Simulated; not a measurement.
## ZnO: generalised stacking fault

These are results of an electronic-structure code, DFT PBE, scalar-relativistic, plane waves, PAW, not measurements. The runs took a 420 eV cutoff, a Γ-centred 9×9×3 mesh and Gaussian smearing (0.05 eV). No spin polarisation. Energies are free energies at this smearing, counted from the undisturbed cell; pressure is positive in compression.

Zero of the scan (as given, not relaxed at this level; it stands at 4.9 GPa):

```
Zn O
1.0
    -1.62470   -2.81406    0.00000
     1.62470   -2.81406    0.00000
     0.00000    0.00000   10.40760
Zn O
4 4
Cartesian
  0.0000 -3.7521 9.4137
  0.0000 -3.7521 4.2099
  0.0000 -1.8760 1.6080
  0.0000 -1.8760 6.8118
  0.0000 -3.7521 0.9944
  0.0000 -3.7521 6.1982
  0.0000 -1.8760 3.5963
  0.0000 -1.8760 8.8001
```

The cut lies on the cell's a–b face, a (0 0 1) plane (indices in the standard cell, whose axes needn't be the Cartesian ones shown) of area 9.14 Å², between layers 1.99 Å apart. Vector c is tilted by f times 1·a + 1·b (length 5.628 Å) with the atoms' Cartesian places fixed: one unrelaxed fault a cell.

```csv
f,γ (mJ/m²)
0.0000,0
0.0833,133
0.1667,520
0.2500,936
0.3333,1080
0.4167,1027
0.5000,1062
0.5833,1282
0.6667,1444
0.7500,1204
0.8333,627
0.9167,148
```

**Question.** Predict the gap on the mesh (eV) at each point.

**Answer.**
```tsv
f	gap on the mesh (eV)
0.0000	0.80
0.0833	0.78
0.1667	0.68
0.2500	0.57
0.3333	0.54
0.4167	0.53
0.5000	0.47
0.5833	0.38
0.6667	0.31
0.7500	0.43
0.8333	0.64
0.9167	0.77
```

Run times: 12 of the runs behind this (PBE single point; inputs of 8 atoms) took 2.7 to 16 s of wall time each (median 12 s), on 2 threads of Arm Neoverse V2 or Intel Xeon 6975P-C (Granite Rapids). Launch command: `dft run input.yaml --threads 2 --pin off --max-ram 5120MiB --backend cpu --events-out ev --progress --plain --runs-dir out`. The hosts were shared, and the program was a development build.
